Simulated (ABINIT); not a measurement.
The system is HgF2.

```
Hg F
1.0
     0.00000    2.77000    2.77000
     2.77000    0.00000    2.77000
     2.77000    2.77000    0.00000
Hg F
1 2
Direct
  0.00000 0.00000 0.00000
  0.75000 0.75000 0.75000
  0.25000 0.25000 0.25000
```

| Item | Value |
| --- | --- |
| Program | ABINIT 10.8.3 (patched build) |
| Task | single point |
| Functional | PBEsol |
| Potentials or basis | PseudoDojo NC SR PBEsol v0.4.1 standard |
| Cutoff | 1143 eV |
| k mesh | 8 × 8 × 8 |
| Occupations | fermi-dirac, width 0.05 eV |
| Spin | no spin polarisation |

On this cell: pressure -0.4 GPa; largest force zero by symmetry; band gap on the k mesh 0.80 eV, direct.

The same run follows on a disturbed copy (atoms moved at random, drawn with an rms of 0.05 Å):

```
Hg F
1.0
     0.00000    2.77000    2.77000
     2.77000    0.00000    2.77000
     2.77000    2.77000    0.00000
Hg F
1 2
Cartesian
  0.0065 -0.0483 -0.0473
  4.1433 4.1625 4.1658
  1.3875 1.3830 1.4226
```

Task: What does the disturbed cell give?

Result: The energy moves by +5.5 meV/atom; pressure 0.0 GPa; largest force 0.355 eV/Å; band gap on the k mesh 0.77 eV, direct.

Forces on the atoms (eV/Å):
```
Hg  -0.054  0.205  0.284
F    0.019 -0.112 -0.085
F    0.035 -0.093 -0.199
```

Stress tensor (GPa, compression positive):
```
 0.06 -0.07 -0.06
-0.07 -0.03  0.25
-0.06  0.25 -0.11
```

Caveats: spin-orbit coupling is left out, which moves the levels of the heavy elements.

Of two timed runs behind this (PBEsol single point; inputs of 3 atoms), the shorter took 25 s of wall time and the longer 3.4 min, on 4 MPI ranks of Intel Xeon Platinum 8488C (Sapphire Rapids). Launch command: `mpirun --bind-to none -np 4 abinit run.abi > log 2>&1`. The hosts were shared, so the times are rough.
